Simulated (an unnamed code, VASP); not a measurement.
This is a calculation of TaS2 for VASP 6.6.1.

Contents of INCAR:

```
SYSTEM = TaS2
PREC = Accurate
ENCUT = 520
EDIFF = 1E-7
ISMEAR = -1
SIGMA = 0.05
LREAL = .FALSE.
LASPH = .TRUE.
NELM = 80
ALGO = Normal
ISIF = 2
LWAVE = .FALSE.
LCHARG = .FALSE.
GGA = PE
NBANDS = 18
```

KPOINTS

```
regular mesh
0
G
  9 9 9
  0 0 0
```

POSCAR

```
TaS2
1.0
    1.6688130158      0.9634896439      6.3284135830
   -1.6688130158      0.9634896439      6.3284135830
    0.0000000000     -1.9269792878      6.3284135830
Ta S
1 2
Direct
    0.1636500000      0.1669410000      0.1693490000
    0.4327730000      0.4137000000      0.4105220000
    0.5790020000      0.5693780000      0.5962700000
```

Potentials or basis: VASP PAW PBE potentials, release 64 (Ta_pv, S).

Launch:

```console
$ cat potpaw_PBE.64/Ta_pv/POTCAR potpaw_PBE.64/S/POTCAR > POTCAR
$ mpirun -np 1 vasp_std > vasp.out
```

Task: Translate it to the unnamed code. Potentials there: unnamed-code PAW.

Result: As run (the cutoff follows the program's own potentials):

Contents of input.yaml:

```yaml
crystal:
  lattice:
    - [1.6688130158, 0.9634896439, 6.328413583]
    - [-1.6688130158, 0.9634896439, 6.328413583]
    - [0.0, -1.9269792878, 6.328413583]
  atoms:
    - { symbol: Ta, position: [0.16365, 0.166941, 0.169349] }
    - { symbol: S, position: [0.432773, 0.4137, 0.410522] }
    - { symbol: S, position: [0.579002, 0.569378, 0.59627] }
hamiltonian:
  xc: pbe
  pseudopotentials: { kind: paw }
kpoints:
  mp_grid: { grid: [9, 9, 9] }
scf:
  occupations: { method: fermi_dirac, width: 0.05 }
output:
  forces: true
  stress: true
  eigenvalues: true
```

Potentials or basis: unnamed-code PAW.

Run with:

```console
$ dft run input.yaml --threads 2 --pin off --max-ram 5120MiB --backend cpu --events-out ev --progress --plain --runs-dir out
```

Both were run:

|  | VASP | unnamed code | unnamed code less VASP |
| --- | --- | --- | --- |
| gap on the k mesh at the Fermi level (eV) | none | none | - |
| pressure (GPa) | 2.1 | 2.1 | +0.02 |
| largest component of the traceless stress (GPa) | 1.63 | 1.62 | -0.008 |
| rms of the force components (eV/Å) | 0.263 | 0.261 | -0.0019 |

Atom by atom the forces differ by 0.002 eV/Å (rms over components). A gap of «none» marks a metal or a gap that the smearing closes. The two sets of potentials don't hold the same shells in valence.

Spin-orbit coupling is left out, which matters for the levels of Ta.

Time and hardware:

|  | VASP | unnamed code |
| --- | --- | --- |
| wall time | not given | 10 s |
| run on | 1 core | 2 threads |
| processor | AMD EPYC 9R45 (Zen 5) | Intel Xeon 6975P-C (Granite Rapids) |
| launch command | `mpirun -np 1 vasp_std > vasp.out` | `dft run input.yaml --threads 2 --pin off --max-ram 5120MiB --backend cpu --events-out ev --progress --plain --runs-dir out` |

Each time is that of a single run on a shared host, so it is rough. A run may also have computed things that aren't shown. The unnamed code was a development build. These times show the scale of the cost.
